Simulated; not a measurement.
**ZnAg₂SnSe₄ (I-42m)**

Computed with DFT PBEsol, scalar-relativistic, plane waves, PAW.

Cutoff 420 eV; k points 8×8×8 on the computed 8-atom cell (Γ-centred); Gaussian smearing, width 0.10 eV; no spin polarisation.

The structure is relaxed at this level of theory with its symmetry kept. Whether it is the stable form of this composition wasn't checked.

```
Zn Ag Sn Se
1.0
    -2.88607    2.88607    6.15486
     2.88607   -2.88607    6.15486
     2.88607    2.88607   -6.15486
Zn Ag Sn Se
1 2 1 4
Direct
  0.00000 0.00000 0.00000
  0.75000 0.25000 0.50000
  0.25000 0.75000 0.50000
  0.50000 0.50000 0.00000
  0.63796 0.12094 0.00000
  0.12094 0.63796 0.00000
  0.36204 0.36204 0.48298
  0.87906 0.87906 0.51702
```

| Item | Value |
| --- | --- |
| Space group | I-42m (No. 121) |
| Volume per atom | 25.63 Å³ |
| Formation energy from the elements' standard states (uncorrected) | -0.297 eV/atom |
| Kohn–Sham band gap | zero, with almost no states at the Fermi level |
| Density of states at the Fermi level | 0.01 states/eV per cell (so small that it hangs on the mesh: a semimetal, or crossings between mesh points) |
| Löwdin character within 0.5 eV of the Fermi level | Se 4p 68 %, Ag 4d 18 % |
| Bader charges (e) | Zn (1 in the cell) 0.71, Ag (2 in the cell) 0.23, Sn (1 in the cell) 1.13, Se (4 in the cell) -0.57 |

Time and hardware: 5 timed runs behind this needed 0.83 s to 7.3 min of wall time each (median 6.6 s), on 1 to 4 threads of Arm Neoverse V1 (where recorded). Among them: PBEsol single point, 7.3 min on 2 threads. Launch command of the longest: `dft run input.yaml --threads 2 --pin off --max-ram 5120MiB --backend cpu --events-out ev --progress --plain --runs-dir out`. Some hosts were shared with other jobs. The program was a development build.
